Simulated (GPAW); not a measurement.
The system is TiRu.

```xyz
2
Lattice="3.0670 0.0000 0.0000 0.0000 3.0670 0.0000 0.0000 0.0000 3.0670" Properties=species:S:1:pos:R:3 pbc="T T T"
Ru    0.0000    0.0000    0.0000
Ti    1.5335    1.5335    1.5335
```

Base run:

```yaml
Program: GPAW 26.7.0
Functional: PBEsol
Potentials_or_basis: PAW data sets generated in the run's folder for this functional
Cutoff: 600 eV
Basis: pw
k_mesh: 9 × 9 × 9
Occupations: gaussian, width 0.02 eV
Spin: no spin polarisation
```

Its results: band gap on the k mesh none (metal or under the smearing width); pressure -4.5 GPa.

The run is repeated on the same cell with these changes: functional from PBEsol to PBE; potentials or basis from PAW data sets generated in the run's folder for this functional to GPAW PAW data sets (gpaw-data 1.2.1). What comes out?

Band gap on the k mesh none (metal or under the smearing width); pressure 3.1 GPa.

Wall time of the runs with 2 atoms in the input: PBE single point, 20 s; PBEsol single point, 24 s. They ran on one thread of Arm Neoverse V1. This isn't a like-for-like benchmark. The hosts were shared with other jobs.
